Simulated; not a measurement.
**NbRu3: what symmetry allows forces and stress to be**

```
CELL_PARAMETERS angstrom
3.88000 0.00000 0.00000
0.00000 3.88000 0.00000
0.00000 0.00000 3.88000
ATOMIC_POSITIONS crystal
Nb 0.01160 0.00000 0.00000
Ru 0.00000 0.50000 0.50000
Ru 0.50000 0.00000 0.50000
Ru 0.50000 0.50000 0.00000
```

Level of theory: DFT PBEsol, scalar-relativistic, plane waves, PAW.

Settings: cutoff 420 eV, Γ-centred mesh 10×10×10 on the computed 4-atom cell, Gaussian smearing of 0.10 eV; no spin polarisation.

This distorted cell has space group P4mm, with 8 operations.

**Question.** Without a calculation: in which directions can each atom feel a force?

**Answer.** A force must be left unchanged by every operation that keeps its atom in place, so it lies in the space that those operations leave fixed. Atoms that the group maps onto each other feel forces of one size.
```
atom site symmetry operations at the site equivalent to atom allowed force (Cartesian)
 Nb1            4mm                       8                   1   along (1.00, 0.00, 0.00)
 Ru2            4mm                       8                   2   along (1.00, 0.00, 0.00)
 Ru3           2mm.                       4                   3   along (1.00, 0.00, 0.00)
 Ru4           2mm.                       4                   3   along (1.00, 0.00, 0.00)
```

That leaves 3 independent force components of 12, tied by 1 condition that the forces sum to zero, so 2 remain. A relaxation in this cell that keeps the symmetry moves the atoms in these directions alone.

**Question.** And the stress tensor?

**Answer.** It must be invariant under the point group, which leaves 2 independent components: yz, xz, xy vanish; yy = zz.

**Question.** Do the computed values obey this?

**Answer.** Yes. Forces (eV/Å):
```
Nb1 -0.306  0.000  0.000
Ru2 -0.001  0.000  0.000
Ru3  0.154  0.000  0.000
Ru4  0.154  0.000  0.000
```

Stress (GPa, compression positive, xx yy zz yz xz xy): -6.14 -6.13 -6.13 0.00 0.00 0.00. The program imposes the same operations on density, forces and stress, so this confirms the analysis and is no independent test of the calculation.

The PBEsol single point behind this (4 atoms in its input) took 13 s on one thread (processor not recorded). The program was a development build.
